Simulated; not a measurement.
**TlI: band structure with r2SCAN**

Crystal: TlI.

```
Tl I
1.0
     4.19800    0.00000    0.00000
     0.00000    4.19800    0.00000
     0.00000    0.00000    4.19800
Tl I
1 1
Cartesian
  0.0000 0.0000 0.0000
  2.0990 2.0990 2.0990
```

```
Program             : unnamed code
Task                : band structure
Functional          : r2SCAN
Potentials or basis : all-electron LAPW, scalar-relativistic
Cutoff              : 128 eV (chosen from the basis error)
Basis error allowed : 0.001 eV/atom
k mesh              : 6 × 6 × 6
Occupations         : fermi-dirac, width 0.05 eV
Spin                : no spin polarisation
```

The pressure is 0.7 GPa and the band gap on the k mesh is 1.96 eV, indirect (least direct gap 2.41 eV). The band gap along the path is 1.98 eV, indirect (least direct gap 2.41 eV).

Levels at the corners of the path, in eV from the valence-band top:
```tsv
point	band 27	band 28	band 29	band 30	band 31	band 32	band 33	band 34
Γ	-4.39	-1.00	-1.00	-1.00	6.29	6.29	6.98	6.98
X	-5.64	-0.40	-0.40	-0.04	2.38	5.16	5.16	7.26
M	-4.15	-2.84	-2.84	-0.24	5.19	5.19	6.52	7.54
Γ	-4.39	-1.00	-1.00	-1.00	6.29	6.29	6.98	6.98
R	-3.40	-1.82	-1.82	-1.82	1.98	1.98	1.98	13.73
X	-5.64	-0.40	-0.40	-0.04	2.38	5.16	5.16	7.26
```

Run time: 20 s on 1 thread of Arm Neoverse N1, with other jobs on the host, peak memory 0.36 GiB.

Caveat: spin-orbit coupling is left out, which as a rule narrows the gap of such compounds by several tenths of an eV. r2SCAN opens gaps a little over a GGA but as a rule still falls short of measured ones.
